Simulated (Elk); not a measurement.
## Lα₁ energies across elements in crystals

The Lα₁ energy is taken as the 2p3/2 binding energy less the 3d5/2 binding energy of one atom, from all-electron APW+lo calculations in Elk (PBE; core states from Dirac's equation on point nuclei, without Breit or QED terms; bands scalar-relativistic). These are differences of Kohn–Sham eigenvalues, with no core hole, and not measured line energies.

Unmarked cells are as deposited in a crystallographic database; ‡ marks cells from a database of computed structures. A cell need not be the stable phase of its formula. Rows are drawn at random from a larger set of runs; runs whose band gap disagreed with a second all-electron program by over 0.15 eV were left out.

| element | Z | crystal | Lα₁ (eV) |
| --- | --- | --- | --- |
| Pd | 46 | PdRh (R-3m)‡ | 2788 |
| In | 49 | In (I4/mmm)‡ | 3232 |
| Sn | 50 | SnP (Fm-3m)‡ | 3387 |
| Hg | 80 | Hg (Fm-3m)‡ | 9908 |

Problem. A further atom gives 9362 eV. Which element is it?

Solution. Fit √E against Z. Moseley's form √E = a(Z − σ) has a = √(5R/36) = 1.375 eV^½ and σ ≈ 7.4 for this line; the fit gives a = 1.376 and σ = 7.7. √9362 = 96.76 puts Z at 78.0 on the straight line and at 78.0 on a parabola. The atom is Pt, Z = 78 (computed in HgPt (P4/mmm)‡).

Time and hardware: 5 timed runs behind this took 39 s to 4.2 min of wall time each (median 47 s), on one thread (processor not recorded).
